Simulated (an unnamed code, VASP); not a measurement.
Given: the input of a run of the unnamed code on Co.

input.yaml

```yaml
crystal:
  lattice:
    - [2.4365880777, 0.0, 0.0]
    - [-1.2182940388, 2.1101471738, 0.0]
    - [0.0, 0.0, 3.9803419532]
  atoms:
    - { symbol: Co, position: [0.3333333333, 0.6666666667, 0.740139], spin: 2.0 }
    - { symbol: Co, position: [0.6666666667, 0.3333333333, 0.259861], spin: 2.0 }
hamiltonian:
  xc: lda
  pseudopotentials: { kind: paw }
magnetization:
  spin_polarized: true
kpoints:
  mp_grid: { grid: [12, 12, 7] }
scf:
  occupations: { method: fermi_dirac, width: 0.05 }
output:
  forces: true
  stress: true
  eigenvalues: true
```

Potentials or basis: unnamed-code PAW.

Command:

```console
$ dft run input.yaml --threads 2 --pin off --max-ram 5632MiB --backend cpu --events-out ev --progress --plain --runs-dir out
```

Problem. Set up the same calculation for VASP 6.6.1. Potentials there: VASP PAW LDA potentials, release 64 (Co).

Solution. As run (the cutoff follows the program's own potentials):

The input INCAR:

```
PREC = Accurate ; ENCUT = 520
EDIFF = 1E-6 ; ISMEAR = -1
SIGMA = 0.05 ; LREAL = False
LASPH = True ; NELM = 150
ALGO = Normal ; ISIF = 2
LWAVE = False ; LCHARG = True
ISPIN = 2 ; MAGMOM = 2 2
LORBIT = 11 ; LMAXMIX = 4
GGA = CA ; LELF = True
LVHAR = True ; NBANDS = 20
```

Contents of KPOINTS:

```
Automatic mesh
0
Gamma
  12 12 7
```

Contents of POSCAR:

```
Co
1.0
    2.4365880777      0.0000000000      0.0000000000
   -1.2182940388      2.1101471738      0.0000000000
    0.0000000000      0.0000000000      3.9803419532
Co
2
Direct
    0.3333333333      0.6666666667      0.7401390000
    0.6666666667      0.3333333333      0.2598610000
```

Potentials or basis: VASP PAW LDA potentials, release 64 (Co).

Run with:

```sh
$ cat potpaw_LDA.64/Co/POTCAR > POTCAR
$ mpirun -np 1 vasp_std > vasp.out
```

Both were run:

|  | VASP | unnamed code | unnamed code less VASP |
| --- | --- | --- | --- |
| gap on the k mesh at the Fermi level (eV) | none | none | - |
| pressure (GPa) | -6.0 | -5.1 | +0.94 |
| largest component of the traceless stress (GPa) | 1.92 | 1.96 | +0.043 |
| rms of the force components (eV/Å) | 0.361 | 0.365 | +0.0038 |
| net moment per atom (μB) | 1.49 | 1.51 | +0.017 |
| size of the moment on the site where the two differ most (μB) | 1.49 | 1.55 | +0.067 |

Site moments also hang on the region over which each program counts them. Atom by atom the forces differ by 0.004 eV/Å (rms over components). A gap of «none» marks a metal or a gap that the smearing closes. The two sets of potentials don't hold the same shells in valence.

Caveats: the pressure holds a Pulay correction of +0.3 GPa for the finite cutoff (unnamed code); the PAW data sets come from PBE, with cores solved anew for the run's functional, which leaves a small shift of forces and pressure (unnamed code).

Time and hardware:

|  | unnamed code | VASP |
| --- | --- | --- |
| wall time | 16 s | not given |
| run on | 2 threads | 1 core |
| processor | Intel Xeon at 2.5 GHz (Skylake/Cascade Lake) | AMD EPYC 9R45 (Zen 5) |
| launch command | `dft run input.yaml --threads 2 --pin off --max-ram 5632MiB --backend cpu --events-out ev --progress --plain --runs-dir out` | `mpirun -np 1 vasp_std > vasp.out` |

Each run was timed once on a shared host, so it is rough. A time includes anything else that the run computed. The unnamed code was a development build. These times show the scale of the cost.
